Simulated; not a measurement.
**What a change of settings does to a run on ScGa$_{3}$**

The cell comes from COD entry 1523115, which wasn't checked; take it as a given geometry.

First run: DFT, PBE, PAW with the program's default frozen-core files, scalar-relativistic.

Command: `dft run input.yaml --threads 1 --pin off --max-ram 3072MiB --backend cpu --events-out ev --progress --plain --runs-dir out` The run took 21 s on 1 thread of Arm Neoverse V1, with other jobs on the host.

```yaml
crystal:
  lattice:
    - [4.095, 0.0, 0.0]
    - [0.0, 4.095, 0.0]
    - [0.0, 0.0, 4.095]
  atoms:
    - { symbol: Sc, position: [0.0, 0.0, 0.0] }
    - { symbol: Ga, position: [0.0, 0.5, 0.5] }
    - { symbol: Ga, position: [0.5, 0.0, 0.5] }
    - { symbol: Ga, position: [0.5, 0.5, 0.0] }
kpoints:
  mp_grid: { grid: [8, 8, 8] }
scf:
  occupations: { method: fermi_dirac, width: 0.05 }
hamiltonian:
  xc: pbe
  pseudopotentials: { kind: paw }
output:
  forces: true
  stress: true
  efg: { contact_densities: true }
  write_density: true
  write_potential: true
  elf: true
  volumetric_format: npy
relax:
  f_tol: 0.005
  max_steps: 80
  cell: {}
```

Result: converged; relaxed volume 17.542 Å³/atom; 25 SCF iterations in all.

The input is then changed:

```diff
@@ -12,5 +12,5 @@
   mp_grid: { grid: [8, 8, 8] }
 scf:
-  occupations: { method: fermi_dirac, width: 0.05 }
+  occupations: { method: tetrahedron_uncorrected }
 hamiltonian:
   xc: pbe
@@ -20,8 +20,4 @@
   stress: true
   efg: { contact_densities: true }
-  write_density: true
-  write_potential: true
-  elf: true
-  volumetric_format: npy
 relax:
   f_tol: 0.005
```

(1) Predict the outcome of the changed run.

## Answers

(1) It converged; energy at zero smearing +26.1 meV/atom from the first run; relaxed volume 17.578 Å³/atom; 26 SCF iterations in all.
